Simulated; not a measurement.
## AlH12N3O15: which input changes reach the field gradients?

Cell: a COD entry, ions relaxed with PBE at fixed cell.

```
Al H N O
1.0
     5.80950   -6.05650    0.00000
     5.80950    6.05650    0.00000
    -0.81689    0.00000    8.48376
Al H N O
2 24 6 30
Direct
  0.00000 0.50000 0.00000
  0.50000 0.00000 0.50000
  0.24807 0.51283 0.20276
  0.48717 0.75193 0.29724
  0.75193 0.48717 0.79724
  0.51283 0.24807 0.70276
  0.92569 0.34456 0.24218
  0.65544 0.07431 0.25782
  0.07431 0.65544 0.75782
  0.34456 0.92569 0.74218
  0.98658 0.79191 0.11363
  0.20809 0.01342 0.38637
  0.01342 0.20809 0.88637
  0.79191 0.98658 0.61363
  0.82695 0.74571 0.99880
  0.25429 0.17305 0.50120
  0.17305 0.25429 0.00120
  0.74571 0.82695 0.49880
  0.86480 0.52404 0.26864
  0.47596 0.13520 0.23136
  0.13520 0.47596 0.73136
  0.52404 0.86480 0.76864
  0.27725 0.63980 0.06656
  0.36020 0.72275 0.43344
  0.72275 0.36020 0.93344
  0.63980 0.27725 0.56656
  0.95610 0.04390 0.25000
  0.04390 0.95610 0.75000
  0.74348 0.53689 0.51903
  0.46311 0.25652 0.98097
  0.25652 0.46311 0.48097
  0.53689 0.74348 0.01903
  0.93833 0.71455 0.02712
  0.28545 0.06167 0.47288
  0.06167 0.28545 0.97288
  0.71455 0.93833 0.52712
  0.76704 0.39150 0.48769
  0.60850 0.23296 0.01231
  0.23296 0.60850 0.51231
  0.39150 0.76704 0.98769
  0.19867 0.56306 0.10963
  0.43694 0.80133 0.39037
  0.80133 0.43694 0.89037
  0.56306 0.19867 0.60963
  0.58322 0.67980 0.14256
  0.32020 0.41678 0.35744
  0.41678 0.32020 0.85744
  0.67980 0.58322 0.64256
  0.98851 0.17598 0.32475
  0.82402 0.01149 0.17525
  0.01149 0.82402 0.67525
  0.17598 0.98851 0.82475
  0.91592 0.44907 0.19409
  0.55093 0.08408 0.30591
  0.08408 0.55093 0.80591
  0.44907 0.91592 0.69409
  0.78525 0.63817 0.42348
  0.36183 0.21475 0.07652
  0.21475 0.36183 0.57652
  0.63817 0.78525 0.92348
  0.06214 0.93786 0.25000
  0.93786 0.06214 0.75000
```

Atom numbers follow the list; atoms alike are taken as one site, whose name carries the number of the first.

Reference run. Level of theory: DFT, PBE, plane waves and PAW, scalar-relativistic, 420 eV cutoff, Γ-centred 3×3×3 k-points, Fermi–Dirac smearing 0.02 eV.

It gives V_zz (10²¹ V/m²) O61 21.2 (η 0.50), H19 3.05 (η 0.17), N27 -1.16 (η 0.30), among others. Each of these runs changes the input as listed (caps on SCF iterations aside):

A. total_charge: not typed → -1; hamiltonian.dispersion: not typed → d4
B. basis.ecutwfc: not typed → 300 eV

**Question.** How does each run end, and how far do the gradients move?

**Answer.** 

| run | O61 V_zz (η) | H19 V_zz (η) | N27 V_zz (η) | largest change of a gradient tensor, all atoms | note |
| --- | --- | --- | --- | --- | --- |
| A | 21.2 (0.41) | 3.01 (0.17) | -3.18 (0.14) | 2.42 | converged; cell charge -1 on a uniform background; no gap left; odd number of electrons without spin polarisation |
| B | 20.5 (0.49) | 2.93 (0.17) | -1.38 (0.16) | 0.70 | converged; cutoff below the recommended one |

Run A moves them most, on N29 (V_zz from -1.13 to -3.53).

In run A the shift comes from total_charge: the other keys steer the path to self-consistency or leave the density as it is.

On the reference run: The lattice is static: at room temperature water may turn and average the couplings of its hydrogen. The entry's hydrogen positions were far off; the other atoms hardly move on relaxation.

Run times: 3 timed runs behind this (inputs of 62 atoms) took 77 s to 9.2 min of wall time each, on one thread of Arm Neoverse V2. Launch command: `dft run input.yaml --threads 1 --pin off --max-ram 3072MiB --backend cpu --events-out ev --progress --plain --runs-dir out`. The hosts were shared, so the times are rough. The program was a development build.
